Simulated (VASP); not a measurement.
Ta2Se under changes of volume

One of the cells (19.039 Å³/atom); the others are scaled copies at fixed shape and fractional positions:

```
CELL_PARAMETERS angstrom
3.39735 0.00000 0.00000
0.00000 3.39735 0.00000
0.00000 0.00000 9.89711
ATOMIC_POSITIONS crystal
Ta 0.00000 0.50000 0.92240
Ta 0.50000 0.00000 0.07760
Ta 0.00000 0.50000 0.24470
Ta 0.50000 0.00000 0.75530
Se 0.00000 0.50000 0.63350
Se 0.50000 0.00000 0.36650
```

| Item | Value |
| --- | --- |
| Program | VASP 6.6.1 |
| Functional | PBEsol |
| Potentials or basis | VASP PAW PBE potentials, release 64 (Ta_pv, Se) |
| Cutoff | 520 eV |
| k mesh | 8 × 8 × 3 |
| Occupations | fermi-dirac, width 0.05 eV |
| Spin | no spin polarisation |

| volume (Å³/atom) | energy over the lowest point (meV/atom) | pressure (GPa) | largest force (eV/Å) |
| --- | --- | --- | --- |
| 17.546 | 23.25 | 9.3 | 0.604 |
| 17.919 | ? | ? | ? |
| 18.292 | 0.00 | 0.9 | 0.168 |
| 19.039 | 11.78 | -5.8 | 0.281 |
| 19.412 | 28.67 | -8.7 | 0.451 |
| 19.785 | 51.90 | -11.2 | 0.614 |

Question: What does the run at 17.919 Å³/atom give?

Answer: Energy over the lowest point 6.77 meV/atom; pressure 4.9 GPa; largest force 0.356 eV/Å.

Worked out: A Birch-Murnaghan fit of order 3 (a polynomial in V^(-2/3)) to the other rows has its minimum at 18.39 Å³/atom with B0 = V·E''(V) = 180 GPa and B' = 4.2 at fixed shape and positions, which overstates the stiffness. It gives 6.77 meV/atom at 17.919 Å³/atom, against the run's 6.77, and -dE/dV = 4.9 GPa, against 4.9.

Energies are extrapolated to zero smearing.

Caveats: the PAW data sets were made with another functional, which shifts forces and pressure a little.

Time and hardware: 6 timed runs behind this (PBEsol equation of state; inputs of 6 atoms) needed 28 to 34 s of wall time each (median 31 s), on 2 MPI ranks of Intel Xeon 6975P-C (Granite Rapids). Launch command: `mpirun -np 2 vasp_std > vasp.out`. The hosts were shared, so the times are rough.
